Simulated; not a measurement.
Runs of the program on BiO. It takes space group R3m (No. 160, trigonal). The conventional cell has a = 4.000 Å, b = 4.000 Å, c = 9.367 Å, α = 90.00°, β = 90.00°, γ = 120.00°. Bi (site symmetry 3m) is surrounded by 4 O at 2.41 to 2.44 Å. O (site symmetry 3m) has 4 Bi at 2.41 to 2.44 Å as nearest neighbours. The cell comes from a database or a generator and needn't be the stable form of this composition.

| task | level | k mesh | atoms under strain | mesh quality | gap on the mesh (eV) | pressure (GPa) | largest force (eV/Å) |
| --- | --- | --- | --- | --- | --- | --- | --- |
| projected density of states | PBE0 | 5 × 5 × 5 | - | coarse | none | -3.1 | 0.04 |
| projected density of states | PBEsol | 5 × 5 × 5 | - | coarse | none | (b) | 0.04 |
| projected density of states | BLYP | 5 × 5 × 5 | - | coarse | none | 4.0 | 0.01 |
| elastic constants | PBEsol | 8 × 8 × 8 | relaxed | not flagged | none | (a) | - |

Alike in all rows: potentials or basis built-in PAW; no spin polarisation; cell as given; cutoff (eV) 420; smearing fermi-dirac 0.05 eV.

Fill in the values left out.

(a) -2.9; (b) -3.0.

Caveats: some runs use coarse meshes; spin-orbit coupling is left out, which moves the levels of the heavy elements; an odd number of electrons without spin polarisation forces a metal; a magnetic or distorted state may lie lower; the PAW data sets come from PBE, with cores solved anew for the run's functional, which leaves a small shift of forces and pressure; the thresholds are loose for stress (some runs); the elastic tensor has a negative eigenvalue, so either the cell is unstable as it stands or the mesh is too thin (some runs).

A k mesh can miss the band edges, and the runs leave out spin-orbit coupling on Bi.

A gap of «none» marks a metal or a gap under the smearing width.

Time and hardware: 4 timed runs behind this (inputs of 2 atoms) needed 2.9 s to 2 min of wall time each, on 2 threads of Arm Neoverse V1. Of these: PBEsol elastic-constant run, 2 min. Launch command: `dft run input.yaml --threads 2 --pin off --max-ram 5632MiB --backend cpu --events-out ev --progress --plain --runs-dir out`. The hosts were shared, and the program was a development build.
